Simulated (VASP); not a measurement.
A run of VASP 6.6.1:

File POSCAR:

```
WO3
1.0
    5.3031000000      0.0000000000      0.0000000000
    0.0000000000      5.3031000000      0.0000000000
    0.0000000000      0.0000000000      3.9348000000
W O
2 6
Direct
    0.0000000000      0.5000000000      0.0664000000
    0.5000000000      0.0000000000      0.9336000000
    0.0000000000      0.5000000000      0.5060000000
    0.5000000000      0.0000000000      0.4940000000
    0.2500000000      0.2500000000      0.0000000000
    0.7500000000      0.2500000000      0.0000000000
    0.7500000000      0.7500000000      0.0000000000
    0.2500000000      0.7500000000      0.0000000000
```

File INCAR.step1:

```
SYSTEM = WO3
PREC = Accurate ; ENCUT = 520
EDIFF = 1E-6 ; ISMEAR = 0
SIGMA = 0.02 ; LREAL = .FALSE.
LASPH = .TRUE. ; NELM = 60
ALGO = Fast ; ISIF = 2
LWAVE = .FALSE. ; LCHARG = .TRUE.
LMAXMIX = 4 ; GGA = PE
```

Contents of KPOINTS.step1:

```
Automatic mesh
0
G
  4 4 5
  0 0 0
```

Contents of INCAR.step2:

```
SYSTEM = WO3
PREC = Accurate ; ENCUT = 520
EDIFF = 1E-6 ; ISMEAR = -5
SIGMA = 0.02 ; LREAL = .FALSE.
LASPH = .TRUE. ; NELM = 60
ALGO = Fast ; ISIF = 2
LWAVE = .FALSE. ; LCHARG = .FALSE.
LMAXMIX = 4 ; GGA = PE
LORBIT = 11 ; NEDOS = 2001
ICHARG = 11
```

KPOINTS.step2

```
Automatic mesh
0
G
  6 6 8
  0 0 0
```

Potentials or basis: VASP PAW PBE potentials, release 64 (W_sv, O).

Launch:

```bash
$ cat potpaw_PBE.64/W_sv/POTCAR potpaw_PBE.64/O/POTCAR > POTCAR
$ cp INCAR.step1 INCAR
$ cp KPOINTS.step1 KPOINTS
$ mpirun -np 1 vasp_std > vasp.out
$ cp INCAR.step2 INCAR
$ cp KPOINTS.step2 KPOINTS
$ mpirun -np 1 vasp_std > vasp.out
```

Hardware: 1 thread of Intel(R) Xeon(R) 6975P-C (Granite Rapids), with other jobs on the host.

Problem. Estimate the wall time of this run.

Solution. It took 94 s on 1 thread of Intel(R) Xeon(R) 6975P-C (Granite Rapids), on a shared host, peak memory 0.3 GiB. Counts: scf iterations 10, k points 50.
